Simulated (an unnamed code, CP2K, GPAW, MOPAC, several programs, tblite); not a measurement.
# What each method gives for SrClF (P4/nmm)

A 6-atom cell of SrClF started from a crystallographic database, relaxed with r2SCAN in the unnamed code, was computed with several methods. It is tetragonal, P4/nmm (No. 129); conventional cell a = 4.124 Å, c = 6.982 Å, 19.79 Å³ an atom. Around Sr lie 4 F at 2.49 Å and 5 Cl at 3.11 Å; around Cl lie 5 Sr at 3.11 Å and 4 F at 3.22 Å; around F lie 4 Sr at 2.49 Å and 4 Cl at 3.22 Å. The values are computed, spin-unpolarised, and not measurements.

```
Sr Cl F
1.0
     4.12420    0.00000    0.00000
     0.00000    4.12420    0.00000
     0.00000    0.00000    6.98162
Sr Cl F
2 2 2
Direct
  0.50000 0.00000 0.20005
  0.00000 0.50000 0.79995
  0.50000 0.00000 0.64539
  0.00000 0.50000 0.35461
  0.00000 0.00000 0.00000
  0.50000 0.50000 0.00000
```

Gaps and times are for a single point on this cell; volume and bulk modulus come from each method's own relaxation or energy curve at fixed shape, which is too stiff where a cell has free coordinates or axes. Times are rough, from shared hosts (Arm Neoverse V1), and each method has its own mesh and cell size. A double dagger marks a value from a curve with shape and coordinates held. GFN1-xTB (tblite): levels, charges or heat of formation failed a check of plausibility, so no values are given. PM6 (MOPAC), PM7 (MOPAC), GFN1-xTB (tblite), GFN2-xTB (tblite) treat a cluster of cells at its zone centre, which samples few k points: where these miss a band edge, the gap comes out too large for that reason alone. Gaps from k meshes are read at a limited set of points (mesh, symmetry points, PBE's band edges), so each method's own least gap may be somewhat smaller. xTB and the PM methods were fitted mostly to molecules, and can miss a solid's gap by electronvolts. Minimal bases can be far off for gaps. GLLB-SC's gap includes the derivative discontinuity. d marks a direct gap, i an indirect one (no mark: not told apart), a dash a value that wasn't computed or didn't pass its checks.

```
                          method              kind  gap (eV)  own volume (Å³/atom)  bulk modulus (GPa)  atoms computed  processor time
light PBE (260 eV, its own mesh)  light plane-wave    5.93 d                     –                   –               6           1.6 s
                     PM7 (MOPAC)    semi-empirical     10.89                     –                   –              48               –
                     PM6 (MOPAC)    semi-empirical      8.55                     –                   –              48               –
               GFN1-xTB (tblite)     tight binding         –                     –                   –              48               –
               GFN2-xTB (tblite)     tight binding      3.03                     –                   –              48               –
                             PBE         semilocal    5.94 d                 20.41                 51‡               6           8.5 s
                  PBE/SZV (CP2K)       small basis    4.68 d                     –                   –               6               –
                          r2SCAN         semilocal    6.51 d                 19.79                 59‡               6            21 s
                 PBE/DZVP (CP2K)       small basis    6.12 d                20.65‡                 52‡               6               –
                  GLLB-SC (GPAW)   model potential     10.10                     –                   –               6               –
```

Against r2SCAN (6.51 eV) the nearest gap at the points sampled is that of PBE/DZVP (CP2K) (-0.39 eV) and the farthest that of PM7 (MOPAC) (+4.38 eV). r2SCAN is only a yardstick of convenience: semilocal gaps usually lie below measured ones, which GLLB-SC and hybrids aim to mend.

Volumes against r2SCAN's: PBE +3.1 %.

The runs are scalar-relativistic, without spin-orbit coupling.
